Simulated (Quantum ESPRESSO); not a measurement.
Mg2Ge:

```
CELL_PARAMETERS angstrom
0.00000 3.18900 3.18900
3.18900 0.00000 3.18900
3.18900 3.18900 0.00000
ATOMIC_POSITIONS crystal
Ge 0.00000 0.00000 0.00000
Mg 0.75000 0.75000 0.75000
Mg 0.25000 0.25000 0.25000
```

| Quantity | Value |
| --- | --- |
| Program | Quantum ESPRESSO 7.5 |
| Task | single point |
| Functional | PBE |
| Potentials or basis | SSSP 1.3 efficiency PBE |
| Cutoff | 748 eV |
| Density cutoff | 5987 eV |
| k mesh | 7 × 7 × 7 |
| Occupations | fermi-dirac, width 0.05 eV |
| Spin | no spin polarisation |

On this cell: pressure 0.8 GPa; largest force zero by symmetry; band gap on the k mesh 0.28 eV, indirect (least direct gap 1.06 eV).

The same run follows on a disturbed copy (atoms moved at random, drawn with an rms of 0.05 Å):

```xyz
3
Lattice="0.0000 3.1890 3.1890 3.1890 0.0000 3.1890 3.1890 3.1890 0.0000" Properties=species:S:1:pos:R:3 pbc="T T T"
Ge    0.0240    0.0022   -0.0280
Mg    4.7824    4.7555    4.7935
Mg    1.5980    1.5903    1.5909
```

Task: What does the disturbed cell give?

Result: The energy moves by +2.0 meV/atom; pressure 0.9 GPa; largest force 0.222 eV/Å; band gap on the k mesh 0.26 eV, indirect (least direct gap 1.03 eV).

Forces in eV/Å, atoms in the order of the input:
```
Ge  -0.121 -0.095  0.160
Mg   0.079  0.122 -0.123
Mg   0.042 -0.027 -0.037
```

Stress tensor (GPa, compression positive):
```
 0.89  0.07 -0.13
 0.07  0.90 -0.05
-0.13 -0.05  0.88
```

Caveats: an odd mesh through Γ misses points on the zone boundary, where band edges often lie.

Time and hardware: of two timed runs behind this (PBE single point; inputs of 3 atoms), the shorter took 28 s of wall time and the longer 2.6 min, on one thread of Arm Neoverse V1. Launch command of the longer: `OMP_NUM_THREADS=1 pw.x -in pw.in > pw.out`. The hosts were shared with other jobs, which can slow a run.
